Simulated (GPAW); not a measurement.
Runs of GPAW 26.7.0 on Hf. Symmetry: P6/mmm, No. 191, hexagonal system. The conventional cell has a = 4.962 Å, b = 4.962 Å, c = 3.086 Å, α = 90.00°, β = 90.00°, γ = 120.00°. Hf (site symmetry 6/mmm) has 14 Hf at 3.09 to 3.25 Å as nearest neighbours. Hf (site symmetry -6m2) is surrounded by 11 Hf at 2.87 to 3.25 Å. This isn't the form of Hf at room conditions, which is hcp.

| level | gap on the mesh (eV) | pressure (GPa) | relaxed volume (Å³/atom) |
| --- | --- | --- | --- |
| PBEsol+D3(BJ)+ATM | none | 0.0 | (b) |
| PBEsol+D4 | none | 0.0 | 21.30 |
| PBEsol+D3(BJ) | none | 0.0 | (a) |
| PBEsol | none | 0.0 | 21.46 |
| PBEsol+D3 | none | 0.0 | 20.85 |

Alike in all rows: task relaxation of cell and atoms; potentials or basis PAW data sets generated in the run's folder for this functional, pw; no spin polarisation; cell relaxed; k mesh 5 × 5 × 6; cutoff (eV) 600; smearing fermi-dirac 0.05 eV.

**Question.** Fill in the values left out.

**Answer.** (a) 20.73; (b) 20.83.

Caveats: the real-space grid changes only in steps as the cell moves; pairwise dispersion overbinds metals, which lowers pressure and volume (some runs).

A k mesh can miss the band edges, and the runs leave out spin-orbit coupling on Hf.

A gap of «none» marks a metal or a gap under the smearing width.

Cost: 5 timed runs behind this (inputs of 3 atoms) took 93 s to 2.3 min of wall time each (median 2.1 min), on one thread of Arm Neoverse V1. Of these: PBEsol cell relaxation, 93 s; PBEsol+D4 cell relaxation, 1.9 min; PBEsol+D3 cell relaxation, 2.1 min; PBEsol+D3(BJ) cell relaxation, 2.3 min. The times give a sense of scale, and aren't a controlled comparison. The hosts were shared with other jobs, which can slow a run.
